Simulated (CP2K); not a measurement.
Runs of CP2K 2026.2 on Ta2Mo3. The cell holds a slab with vacuum, 5 atoms: a = 2.831 Å, b = 2.831 Å, c = 23.920 Å, α = 90.00°, β = 90.00°, γ = 110.71°. 

| level | cutoff of the non-local correlation (Ry) | gap on the mesh (eV) | largest force (eV/Å) | work function (eV) |
| --- | --- | --- | --- | --- |
| PBEsol | - | none | 0.68 | 4.08 |
| PBE | - | none | (a) | 3.94 |
| vdW-DF2 | 300 | none | 0.57 | 4.10 |
| rev-vdW-DF2 | 300 | none | 0.57 | 4.11 |
| vdW-DF-cx | 300 | none | (b) | 4.08 |
| HLE17 | - | none | 1.81 | 4.80 |
| LDA | - | none | 0.85 | 4.27 |

Alike in all rows: task work function; potentials or basis POTENTIAL_UZH Mo GTH-PBE-q14, Ta GTH-PBE-q13; DZVP-MOLOPT-PBE-GTH basis; no spin polarisation; cell as given; k mesh 8 × 8 × 1; smearing fermi-dirac 0.05 eV.

Question: Estimate the missing entries.

Answer: (a) 0.59; (b) 0.62.

Caveats: the basis of atomic orbitals isn't converged, which shifts pressures, moduli and gaps; the potentials were made for another functional, which shifts forces and pressure (some runs); meta-GGAs are noisy in the vacuum on a uniform grid, which can shift empty levels and the work function (some runs); the potentials were made for a functional far from this one (some runs).

A k mesh can miss the band edges, and the runs leave out spin-orbit coupling on Mo, Ta.

A gap of «none» marks a metal or a gap under the smearing width.

Run times: 7 timed runs behind this needed 39 to 97 s of wall time each (median 41 s), on 4 MPI ranks of Arm Neoverse V2. Launch command: `OMP_NUM_THREADS=1 mpirun -n 4 cp2k.psmp -i ta2mo3_workfunction.inp -o ta2mo3_workfunction.out`. The hosts were shared with other jobs.
